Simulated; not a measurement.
**CsTe2O6 — ¹⁷O NMR of the central transition**

Cell: a Materials Project structure (computed, not necessarily an observed phase).

Space group Fd-3m:1 (No. 227); a = 10.4277 Å.

| site | Wyckoff | site symmetry | x | y | z |
| --- | --- | --- | --- | --- | --- |
| Cs | 8a | -43m | 0.5000 | 0.5000 | 0.0000 |
| Te | 16d | .-3m | 0.1250 | 0.3750 | 0.8750 |
| O | 48f | 2.mm | 0.1917 | 0.5000 | 0.0000 |

One atom of each set is listed; the run and its k-mesh use a cell of 18 atoms with edges of 7.37, 7.37, 7.37 Å.

The numbers come from a DFT calculation (r2SCAN, plane waves and PAW, scalar-relativistic, 500 eV cutoff, Γ-centred 5×5×5 k-points, Fermi–Dirac smearing 0.05 eV).

¹⁷O has I = 5/2 and Q = -25.58 mb (Pyykkö 2018); at 28.2 T its Larmor frequency is ν₀ = 162.8 MHz. Only the quadrupole interaction is simulated: positions count from each site's isotropic chemical shift, and J coupling is left out, as are shift anisotropy and dipolar coupling, which fast spinning averages.

Task: Give C_Q, η, the quadrupolar product P_Q = |C_Q|(1 + η²/3)^½, the second-order isotropic shift and the breadth of the pattern (fast magic-angle spinning) for each O site.

Result: 

| site | first shell | C_Q (MHz) | η | P_Q (MHz) | δ_QIS (ppm) | breadth (kHz) |
| --- | --- | --- | --- | --- | --- | --- |
| O | 2 Te at 1.97 Å, angle 139°; also 1 Cs at 3.21 Å | -9.82 | 0.29 | 9.96 | -22.4 | 8.38 |

δ_QIS = −(ν_Q²/30ν₀²)[I(I+1) − 3/4](1 + η²/3) × 10⁶ ppm with ν_Q = 3|C_Q|/[2I(2I−1)]; it falls as 1/B₀² in ppm, and the breadth as 1/B₀ in kHz.

At O V_zz runs parallel to the line that joins its two neighbours (within 1°).

Without spin–orbit coupling the gradients at and beside Te can be off by some per cent, at some sites by more. With a gap of 0.16 eV under a smearing of 0.05 eV the band edges are partly filled, so small gradients can hang on the smearing and the k-mesh.

Run time: the run behind this (18 atoms in its input) took 39 s on one thread of Intel Xeon Platinum 8488C (Sapphire Rapids). Launch command: `dft run input.yaml --threads 1 --pin off --max-ram 2560MiB --backend cpu --events-out ev --progress --plain --runs-dir out`. The host was shared, so the time is rough. The program was a development build.
